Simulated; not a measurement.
Input and command of a calculation (plane waves; scalar-relativistic PAW potentials unless the input names others):

```yaml
crystal:
  lattice:
    - [6.76018255, 0.0, 0.0]
    - [0.0, 6.76018255, 0.0]
    - [0.0, 0.0, 6.76018255]
  atoms:
    - { symbol: Ba, position: [0.625, 0.375, 0.875] }
    - { symbol: Ba, position: [0.375, 0.875, 0.625] }
    - { symbol: Ba, position: [0.875, 0.625, 0.375] }
    - { symbol: Ba, position: [0.125, 0.125, 0.125] }
    - { symbol: Si, position: [0.83258594, 0.83258594, 0.83258594] }
    - { symbol: Si, position: [0.58258594, 0.91741406, 0.08258594] }
    - { symbol: Si, position: [0.91741406, 0.08258594, 0.58258594] }
    - { symbol: Si, position: [0.08258594, 0.58258594, 0.91741406] }
    - { symbol: Si, position: [0.41741406, 0.41741406, 0.41741406] }
    - { symbol: Si, position: [0.16741406, 0.33258594, 0.66741406] }
    - { symbol: Si, position: [0.66741406, 0.16741406, 0.33258594] }
    - { symbol: Si, position: [0.33258594, 0.66741406, 0.16741406] }
basis:
  ecutwfc: 420
kpoints:
  mp_grid: { grid: [6, 6, 6] }
hamiltonian:
  xc: pbe
  hubbard: { sites: [{ species: Si, l: f, u_eff: 4.0 }] }
scf:
  occupations: { method: gaussian, width: 0.1 }
  max_iter: 60
output:
  forces: true
  eigenvalues: true
  stress: true
relax:
  adjacent_minimum: "off"
  f_tol: 0.01
  max_steps: 80
  cell: { stress_tol: 0.05 }
```

```bash
dft run input.yaml --threads 1 --pin off --max-ram 2560MiB --backend cpu --events-out ev --progress --plain --runs-dir out
```

Question: What will the program do with this input?

Answer: The program refuses it, because of a U on a shell that isn't there (hamiltonian.hubbard: not typed → {"sites": [{"species": "Si", "l": "f", "u_eff": 4.0}]}). Without that key it is accepted.

Abridged log:
```
Error: inconsistent input (hamiltonian.hubbard.sites[].l, hamiltonian.hubbard.sites[].shell): the file of Si doesn't list 4f, and it can't be added: PBE doesn't bind the shell 4f of the free atom, whose level lies at +1.08 eV. Type an atom or ion with it (hamiltonian.pseudopotentials.projection_atoms), take another file or name another shell
```